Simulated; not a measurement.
Runs of the program on NbB2. The structure is hexagonal, space group P6/mmm (No. 191). Conventional cell: a = 3.086 Å, b = 3.086 Å, c = 3.306 Å, α = 90.00°, β = 90.00°, γ = 120.00°. Around Nb (site symmetry 6/mmm) lie 12 B at 2.43 Å. Around B (site symmetry -6m2) lie 3 B at 1.78 Å.

```csv
task,level,cell,k mesh,points for each segment of the path,mesh quality,gap on the mesh (eV),pressure (GPa),relaxed volume (Å³/atom)
relaxation of cell and atoms,RPBE+D4,relaxed,10 × 10 × 8,-,not flagged,-,0.0,(b)
relaxation of cell and atoms,BLYP+D4,relaxed,10 × 10 × 8,-,not flagged,-,0.0,9.10
relaxation of cell and atoms,RPBE+D3(BJ),relaxed,10 × 10 × 8,-,not flagged,-,0.0,8.18
band structure,HSE06,as given,5 × 5 × 4,4,coarse,none,0.5,-
relaxation of cell and atoms,revPBE+D4,relaxed,10 × 10 × 8,-,not flagged,none,0.0,(a)
relaxation of cell and atoms,revPBE+D3(BJ),relaxed,10 × 10 × 8,-,not flagged,-,0.0,8.89
relaxation of cell and atoms,BLYP+D3(BJ),relaxed,10 × 10 × 8,-,not flagged,-,0.0,9.00
```

Alike in all rows: potentials or basis built-in PAW; no spin polarisation; cutoff (eV) 420; smearing fermi-dirac 0.05 eV.

Problem. Fill in the values left out.

Solution. (a) 8.92; (b) 8.91.

Caveats: some runs use coarse meshes; the PAW data sets come from PBE, with cores solved anew for the run's functional, which leaves a small shift of forces and pressure; the plane-wave basis is chosen anew once the cell has moved, so the energies of steps on either side of that aren't comparable (some runs); the thresholds are loose for stress (some runs); pairwise dispersion overbinds metals, which lowers pressure and volume (some runs).

A k mesh can miss the band edges, and the runs leave out spin-orbit coupling on Nb.

A gap of «none» marks a metal or a gap under the smearing width.

Runs at the PBE level aren't shown here.

Wall-clock times with 3 atoms in the input: BLYP+D3(BJ) cell relaxation, 1.4 s; revPBE+D3(BJ) cell relaxation, 1.4 s; BLYP+D4 cell relaxation, 1.7 s; RPBE+D4 cell relaxation, 2.1 s; RPBE+D3(BJ) cell relaxation, 2.1 s; revPBE+D4 cell relaxation, 2.2 s; HSE06 band structure, 39 s. They ran on 2 threads of AMD EPYC 9R45 (Zen 5) or Intel Xeon Platinum 8488C (Sapphire Rapids). Each time covers all that its run computed. The hosts were shared with other jobs. The program was a development build.
